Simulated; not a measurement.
Here is a calculation.

Contents of input.yaml:

```yaml
crystal:
  lattice:
    - [3.6438946123, 0.0, 0.0]
    - [-1.8219473062, 3.155705303, 0.0]
    - [0.0, 0.0, 5.72849411]
  atoms:
    - { symbol: Cd, position: [0.3333333333, 0.6666666667, 0.99866152] }
    - { symbol: Cd, position: [0.6666666667, 0.3333333333, 0.49866152] }
    - { symbol: O, position: [0.3333333333, 0.6666666667, 0.38623848] }
    - { symbol: O, position: [0.6666666667, 0.3333333333, 0.88623848] }
hamiltonian:
  xc: pbe
  pseudopotentials: { kind: paw }
kpoints:
  mp_grid: { grid: [8, 8, 5] }
scf:
  occupations: { method: fermi_dirac, width: 0.05 }
output:
  forces: true
  stress: true
  eigenvalues: true
relax:
  f_tol: 0.01
  max_steps: 40
  cell: { stress_tol: 0.05, p_target: 20.0 }
```

Potentials or basis: built-in PAW.

Run with:

```console
$ dft run input.yaml --threads 2 --pin off --max-ram 5632MiB --backend cpu --events-out ev --progress --plain --runs-dir out
```

(1) What does it give for the band gap on the k mesh?

(2) Predict the relaxed volume.

(3) Estimate the space group after relaxing (to 0.05 Å).

Answers

(1) none (metal or under the smearing width).

(2) 13.82 Å³/atom.

(3) P6_3/mmc (No. 194).

Caveat: the volume moved by over 15 %; the pressure holds a Pulay correction of +0.5 GPa for the finite cutoff.

The PBE cell relaxation behind this (4 atoms in its input) took 29 s of wall time on 2 threads of Arm Neoverse V2, with a peak memory of 0.39 GiB. The host was shared, and the program was a development build.
